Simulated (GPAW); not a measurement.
Set up this calculation in GPAW 26.7.0, as an ASE script.

| Quantity | Value |
| --- | --- |
| Task | band structure |
| Functional | PBEsol |
| Potentials or basis | PAW data sets generated in the run's folder for this functional |
| Cutoff | 600 eV |
| Basis | pw |
| k mesh | 10 × 10 × 6 |
| Occupations | fermi-dirac, width 0.05 eV |
| Spin | spin-orbit coupling, no magnetisation |
| Maxiter | 150 |
| Band path | GYFLI,I1ZHF1,H1Y1XGN,MG |
| Band points | 80 |
| spin axis theta (degrees) | 0 |
| spin axis phi (degrees) | 0 |
| Soc after scf | second variation |

Crystal: NbRu.

```xyz
2
Lattice="2.3289 -1.6371 0.0000 2.3289 1.6371 0.0000 -0.0145 0.0000 4.2371" Properties=species:S:1:pos:R:3 pbc="T T T"
Ru    2.3217    0.0000    2.1185
Nb    0.0000    0.0000    0.0000
```

The cell comes from a database or a generator and needn't be the stable form of this composition.

One way to write it, as run:

run.py

```python
import numpy as np
from ase import Atoms
from ase.dft.bandgap import bandgap
from ase.io import write
from ase.units import GPa
from gpaw import GPAW, PW, setup_paths
from gpaw.spinorbit import soc_eigenstates

setup_paths.insert(0, '.')

atoms = Atoms(['Ru', 'Nb'],
              cell=[[2.328933252, -1.637125, 0.0],
                    [2.328933252, 1.637125, 0.0],
                    [-0.0144865691, 0.0, 4.2370870204]],
              scaled_positions=[[0.5, 0.5, 0.5],
                                [0.0, 0.0, 0.0]],
              pbc=True)

calc = GPAW(mode=PW(600),
            xc='PBEsol',
            kpts={'size': (10, 10, 6), 'gamma': True},
            occupations={'name': 'fermi-dirac', 'width': 0.05},
            nbands=28,
            convergence={'density': 1e-05, 'energy': 1e-05},
            maxiter=150,
            txt='gpaw.txt')
atoms.calc = calc
energy = atoms.get_potential_energy()
forces = atoms.get_forces()
stress = atoms.get_stress()
calc.write('gs.gpw')
write('result.traj', atoms)
print(f'Energy: {energy:.6f} eV')
print('Forces (eV/A):')
print(forces.round(4))
print('Stress (GPa):', (stress / GPa).round(3))
print('Fermi level:', round(calc.get_fermi_level(), 4), 'eV')
print(f'Gap: {bandgap(calc)[0]:.4f} eV, direct: {bandgap(calc, direct=True)[0]:.4f} eV')

path = atoms.cell.bandpath('GYFLI,I1ZHF1,H1Y1XGN,MG', npoints=80, eps=1e-4)
bs_calc = calc.fixed_density(kpts=path, symmetry='off', nbands=40,
                             convergence={'bands': 'CBM+6.0', 'eigenstates': 1e-6}, txt='bands.txt')
bs = bs_calc.band_structure()
bs.write('bs.json')
print(f'Gap on the path: {bandgap(bs_calc)[0]:.4f} eV')

soc = soc_eigenstates(bs_calc, theta=0, phi=0)
np.savetxt('soc_bands.dat', soc.eigenvalues(), fmt='%.4f')
mesh = soc_eigenstates('gs.gpw', theta=0, phi=0)
np.savetxt('soc_mesh.dat', mesh.eigenvalues(), fmt='%.4f')
print('Fermi level with spin-orbit coupling:', round(mesh.fermi_level, 4), 'eV')
```

Potentials or basis: PAW data sets generated in the run's folder for this functional, pw.

The run is started by

```bash
$ gpaw-setup -f PBEsol Nb Ru
$ OMP_NUM_THREADS=1 python run.py
```

Results of the run:

```
Pressure                : -10.8 GPa
Band gap along the path : none (metal or under the smearing width)
```

Caveat: spin-orbit coupling was added after a scalar SCF, so levels and gaps hold it while energy, forces, pressure and moments don't; this program's spin-orbit splittings come out too wide for heavy elements.

Run time: 110 s on 1 thread of Arm Neoverse V2 (shared host), peak memory 0.45 GiB.
